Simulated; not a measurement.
# AlGaN2: the cost of one run

Computed with an electronic-structure code (DFT r2SCAN, scalar-relativistic, plane waves, PAW, unless a step's input says otherwise).

## (1) Starting point

Symmetry: P3m1, No. 156, trigonal system. Conventional cell: a = 3.145 Å, b = 3.145 Å, c = 5.097 Å, α = 90.00°, β = 90.00°, γ = 120.00°. Al (site symmetry 3m) has 4 N at 1.89 to 1.90 Å in its first shell of neighbours. Ga (site symmetry 3m) is surrounded by 4 N at 1.93 to 1.96 Å. N (site symmetry 3m) is surrounded by 3 Al at 1.90 Å and 1 Ga at 1.96 Å. Around N (site symmetry 3m) lie 1 Al at 1.89 Å and 3 Ga at 1.93 Å.

Coordinates:

```cif
data_structure
_symmetry_space_group_name_H-M 'P3m1'
_symmetry_Int_Tables_number 156
_cell_length_a 3.1453
_cell_length_b 3.1453
_cell_length_c 5.0969
_cell_angle_alpha 90.000
_cell_angle_beta 90.000
_cell_angle_gamma 120.000
_cell_volume 43.67
loop_
_atom_site_label
_atom_site_type_symbol
_atom_site_symmetry_multiplicity
_atom_site_Wyckoff_symbol
_atom_site_fract_x
_atom_site_fract_y
_atom_site_fract_z
_atom_site_occupancy
Al1 Al 1 a 0.00000 0.00000 0.99926 1
Ga1 Ga 1 c 0.66667 0.33333 0.49717 1
N1 N 1 c 0.66667 0.33333 0.11180 1
N2 N 1 a 0.00000 0.00000 0.62816 1
```

It goes back to an entry of the Materials Project, which need not be the stable form.

The cell is taken as given, not relaxed at this level.

## (2) Zero of energy

Reference values: F = -5104.8408 eV; pressure -0.40 GPa; largest force 0.081 eV/Å; gap on the mesh 3.37 eV. It was computed beforehand with the settings of the runs below.

## (3) Next: a sublattice displacement scan

Every Al atom is moved by x along the Cartesian unit vector (0.577, 0.577, 0.577); the cell and all other atoms stay fixed. Forces below are components along that vector, summed over the moved atoms.

## (4) At x = -0.500 Å

File input.yaml:

```yaml
crystal:
  lattice:
    - [3.1452826441, 0.0, 0.0]
    - [-1.572641322, 2.7238946719, 0.0]
    - [0.0, 0.0, 5.09689373]
  atoms:
    - { symbol: Al, position: [-0.1447697561, -0.1059788169, 0.9426263061] }
    - { symbol: Ga, position: [0.6666666667, 0.3333333333, 0.49717421] }
    - { symbol: "N", position: [0.6666666667, 0.3333333333, 0.11180364] }
    - { symbol: "N", position: [0.0, 0.0, 0.62815839] }
basis:
  ecutwfc: 500
kpoints:
  mp_grid: { grid: [12, 12, 6] }
hamiltonian:
  xc: r2scan
scf:
  occupations: { method: gaussian, width: 0.05 }
output:
  forces: true
  stress: true
  eigenvalues: true
```

Launch:

```
dft run input.yaml --threads 1 --pin off --max-ram 2560MiB --backend cpu --events-out ev --progress --plain --runs-dir out
```

What time and memory should one allow on 1 thread of Intel Xeon at 2.50GHz (Skylake/Cascade Lake), shared host?

About 2 min, with a peak of 0.81 GiB.
